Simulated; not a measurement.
The system is LaP.

```
La P
1.0
     0.00000    3.01250    3.01250
     3.01250    0.00000    3.01250
     3.01250    3.01250    0.00000
La P
1 1
Direct
  0.00000 0.00000 0.00000
  0.50000 0.50000 0.50000
```

```yaml
Program: an electronic-structure code
Task: relaxation of cell and atoms
Functional: revPBE
Potentials_or_basis: all-electron LAPW, scalar-relativistic
Basis_error_allowed: 0.001 eV/atom
k_mesh: 8 × 8 × 8
Occupations: fermi-dirac, width 0.05 eV
Spin: no spin polarisation
```

At the start: volume 27.34 Å³/atom.

How do energy, volume and symmetry change on relaxing?

Over 3 steps the energy falls by 6.2 meV/atom and the volume is 28.21 Å³/atom (+3.2 %); space group Fm-3m (No. 225, to 0.05 Å).

Step by step:
```csv
step,energy change (eV),largest force (eV/Å),volume (Å³)
1,0.0000,0.0000,54.68
2,-0.0123,0.0000,56.41
3,-0.0123,0.0000,56.41
```

Final structure:
```
La P
1.0
     0.00000    3.04406    3.04406
     3.04406    0.00000    3.04406
     3.04406    3.04406    0.00000
La P
1 1
Direct
  0.00000 0.00000 0.00000
  0.50000 0.50000 0.50000
```

Cost: the revPBE cell relaxation behind this (2 atoms in its input) took 8.9 s of wall time on 2 threads of Arm Neoverse V1, with a peak memory of 0.28 GiB. The host was shared, so the time is rough. The program was a development build.
